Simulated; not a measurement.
# InRh: straining the crystal, equal strain of all cell vectors

The task here is to estimate one member of a computed series from the others.

Method: DFT PBEsol, scalar-relativistic, plane waves, PAW.

2 further runs of the same task are left out: 2 set aside as unsound or not needed.

## Starting point

The structure is cubic, space group Pm-3m (No. 221). Conventional cell: a = 3.189 Å, b = 3.189 Å, c = 3.189 Å, α = 90.00°, β = 90.00°, γ = 90.00°. In (site symmetry m-3m) is surrounded by 8 Rh at 2.76 Å. Around Rh (site symmetry m-3m) lie 8 In at 2.76 Å.

Coordinates:

```
CELL_PARAMETERS angstrom
3.18916 0.00000 0.00000
0.00000 3.18916 0.00000
0.00000 0.00000 3.18916
ATOMIC_POSITIONS crystal
In 0.50000 0.50000 0.50000
Rh 0.00000 0.00000 0.00000
```

This cell was relaxed beforehand with the same method: volume 16.22 Å³/atom, gap on the mesh none (metal).

Set-up of the first run:

Input file input.yaml:

```yaml
crystal:
  lattice:
    - [3.1891550775, 0.0, 0.0]
    - [0.0, 3.1891550775, 0.0]
    - [0.0, 0.0, 3.1891550775]
  atoms:
    - { symbol: In, position: [0.5, 0.5, 0.5] }
    - { symbol: Rh, position: [0.0, 0.0, 0.0] }
basis:
  ecutwfc: 420
kpoints:
  mp_grid: { grid: [16, 16, 16] }
hamiltonian:
  xc: pbesol
scf:
  occupations: { method: gaussian, width: 0.1 }
output:
  forces: true
  stress: true
  eigenvalues: true
```

On the command line:

```console
dft run input.yaml --threads 1 --pin off --max-ram 2560MiB --backend cpu --events-out ev --progress --plain --runs-dir out
```

Among the steps run: The unstrained reference; Strain -2.0 %; Strain +2.0 %; The cell strained by -4.0 %; At +4.0 %; The cell strained by -6.0 %; The cell strained by +6.0 %.

One of the session's tables, all rows but one given; the rest of the session is left out.

Lengths are those of the vectors of the cell that was run; stresses in GPa:

| strain (%) | ΔE (meV/atom) | a (Å) | b (Å) | c (Å) |
| --- | --- | --- | --- | --- |
| -6.0 | 367.0 | 2.998 | 2.998 | 2.998 |
| -4.0 | 149.6 | 3.062 | 3.062 | 3.062 |
| -2.0 | 34.3 | 3.125 | 3.125 | 3.125 |
| +0.0 | 0.0 | 3.189 | 3.189 | 3.189 |
| +2.0 | 29.5 | 3.253 | 3.253 | 3.253 |
| +4.0 | ? | ? | ? | ? |
| +6.0 | 225.1 | 3.381 | 3.381 | 3.381 |

Q: Estimate the row for strain (%) = +4.0 from the others.

Worked estimate for «ΔE (meV/atom)». A straight line through the neighbours (2.0, 29.5) and (6.0, 225.1) gives 29.5 + (225.1 − 29.5) × (4.0 − 2.0) / (6.0 − 2.0) = 127.3; a parabola fitted to 3 rows on both sides gives 104.5.

As computed: ΔE (meV/atom): 108.6; a (Å): 3.317; b (Å): 3.317; c (Å): 3.317. In «ΔE (meV/atom)» the line misses by +18.7 and the parabola by -4.1.

ΔE is over the unstrained cell. Stress in GPa, positive in compression, on the Cartesian axes of the input. 

Wall times with 2 atoms in the input: PBEsol single point (7 runs), 5.1 to 7.3 s each; PBEsol cell relaxation, 19 s. They ran on one thread of Arm Neoverse V1. The times give a sense of scale, and aren't a controlled comparison. The hosts were shared, and the program was a development build.
